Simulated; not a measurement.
# Si2N2O: the band gap up the ladder of functionals

The task here is to estimate one member of a computed series from the others.

The runs shown are made with an electronic-structure code. PAW datasets, plane waves. Computed at 0 K without zero-point motion; spin polarisation is off.

### The structure to begin with

The cell was relaxed beforehand with r2SCAN.

Space group Cmc2_1 (No. 36), orthorhombic; conventional cell a = 8.887 Å, b = 5.500 Å, c = 4.856 Å, 11.87 Å³ an atom. Around Si lie 1 O at 1.62 Å and 3 N at 1.72–1.73 Å; around N lie 3 Si at 1.72–1.73 Å; around O lie 2 Si at 1.62 Å.

Structure file:

```xyz
10
Lattice="4.4433 -2.7501 0.0000 4.4433 2.7501 0.0000 0.0000 0.0000 4.8558" Properties=species:S:1:pos:R:3 pbc="T T T"
Si    1.5709   -0.8288    3.5404
Si    7.3158    0.8288    1.1125
Si    1.5709    0.8288    1.1125
Si    7.3158   -0.8288    3.5404
N     1.9395   -0.6831    1.8658
N     6.9472    0.6831    4.2937
N     1.9395    0.6831    4.2937
N     6.9472   -0.6831    1.8658
O     4.4433    1.5908    3.7904
O     4.4433   -1.5908    1.3625
```

The first run:

Contents of input.yaml:

```yaml
crystal:
  lattice:
    - [4.4433449962, -2.7500861938, 0.0]
    - [4.4433449962, 2.7500861938, 0.0]
    - [0.0, 0.0, 4.8558023146]
  atoms:
    - { symbol: Si, position: [0.3274606273, 0.0260742172, 0.7291044301] }
    - { symbol: Si, position: [0.6725393727, 0.9739257828, 0.2291044301] }
    - { symbol: Si, position: [0.0260742172, 0.3274606273, 0.2291044301] }
    - { symbol: Si, position: [0.9739257828, 0.6725393727, 0.7291044301] }
    - { symbol: "N", position: [0.3424436822, 0.0940574024, 0.3842387412] }
    - { symbol: "N", position: [0.6575563178, 0.9059425976, 0.8842387412] }
    - { symbol: "N", position: [0.0940574024, 0.3424436822, 0.8842387412] }
    - { symbol: "N", position: [0.9059425976, 0.6575563178, 0.3842387412] }
    - { symbol: O, position: [0.2107644707, 0.7892355293, 0.7805926474] }
    - { symbol: O, position: [0.7892355293, 0.2107644707, 0.2805926474] }
kpoints:
  mp_grid: { grid: [6, 6, 6] }
  band_path:
    path:
      - [[0.0, 0.0, 0.0], [0.5, 0.5, 0.0], [0.65423373472, 0.34576626528, 0.0]]
      - [[0.34576626528, -0.34576626528, 0.0], [0.0, 0.0, 0.0], [0.0, 0.0, -0.5], [0.34576626528, -0.34576626528, -0.5]]
      - [[0.65423373472, 0.34576626528, -0.5], [0.5, 0.5, -0.5], [0.5, 0.5, 0.0]]
      - [[0.0, 0.0, 0.0], [0.5, -6.298830023939e-18, 0.0], [0.5, -6.298830023939e-18, -0.5], [0.0, 0.0, -0.5], [0.5, 0.5, -0.5]]
    npoints: 10
hamiltonian:
  xc: pbe
scf:
  occupations: { method: fermi_dirac, width: 0.02 }
  n_extra_bands: 6
output:
  forces: true
  stress: true
  eigenvalues: true
```

Run with:

```sh
dft run input.yaml --threads 4 --pin off --max-ram 6451MiB --backend cpu --events-out ev --progress --plain --runs-dir out
```

Among the steps run: PBE bands along the symmetry lines; r2SCAN at the same geometry; HSE06; PBE0 at the same geometry.

One table of the session follows, with a row left open; its other results are not shown here.

| level | gap (eV) |
| --- | --- |
| PBE | 5.11 |
| r2SCAN | 5.61 |
| HSE06 | 6.61 |
| PBE0 | ? |

Estimate the missing values for PBE0.

The run gave: gap (eV): 7.36. In the column «gap (eV)» it is the highest.

Meshes: PBE 6×6×6, r2SCAN 6×6×6, HSE06 4×4×4, PBE0 4×4×4

PBE reaches 77 % of the HSE06 value, and r2SCAN 85 %. PBE0 lies 0.75 eV above HSE06, which differs from it by screening the long-range exchange.

To keep in mind: Warnings in the runs' records: stress scf threshold loose, stress exchange threshold loose.

Wall-clock times with 10 atoms in the input: PBE band structure, 3.3 s; r2SCAN single point, 4.5 s; HSE06 single point, 40 s; PBE0 single point, 41 s. They ran on 4 threads of AMD EPYC 9B45 (Zen 5). This isn't a like-for-like benchmark. The hosts were shared, so the times are rough. The program was a development build.
